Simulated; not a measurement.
A relaxed cell of NbN is given with its symmetry left out. It was relaxed at this level from a cell as deposited in COD.

All numbers below come from an electronic-structure code, DFT PBE, scalar-relativistic, plane waves, PAW. Cutoff 420 eV, Γ-centred mesh, Gaussian smearing, no spin polarisation.

```
CELL_PARAMETERS angstrom
2.98329 0.00000 0.00000
-1.49165 2.58361 0.00000
0.00000 0.00000 5.56839
ATOMIC_POSITIONS crystal
Nb 0.33333 0.66667 0.25000
Nb 0.66667 0.33333 0.75000
N 0.00000 0.00000 0.00000
N 0.00000 0.00000 0.50000
```

Formation energies are uncorrected and refer to the elements' standard structures at the same level (N₂ as a molecule).

(1) What space group does it have?

(2) What is its formation energy per atom?

(3) Is it a metal?

## Answers

(1) P6_3/mmc (No. 194), the anti-nickel arsenide type. Conventional cell: a = 2.983 Å, c = 5.568 Å. Nb is surrounded by 6 N at 2.21 Å and 6 Nb at 2.98 Å; around N lie 6 Nb at 2.21 Å.

(2) −1.11 eV/atom. It lies below the elements, which doesn't yet make it stable against other compounds or structures.

(3) Yes, bands cross the Fermi level on the 18×18×8 mesh.

The last run used an 18×18×8 mesh (in the run's order of axes) for its 4-atom cell and Gaussian smearing of 0.10 eV. A structure relaxed within its symmetry needn't be a true minimum.

Wall times with 4 atoms in the input, where recorded: PBE single point (2 runs), 1.3 to 3.1 s each; PBE cell relaxation (2 runs), 6.1 to 52 s each. They ran on one thread of Arm Neoverse V1. This isn't a like-for-like benchmark. The hosts were shared, so the times are rough. The program was a development build.
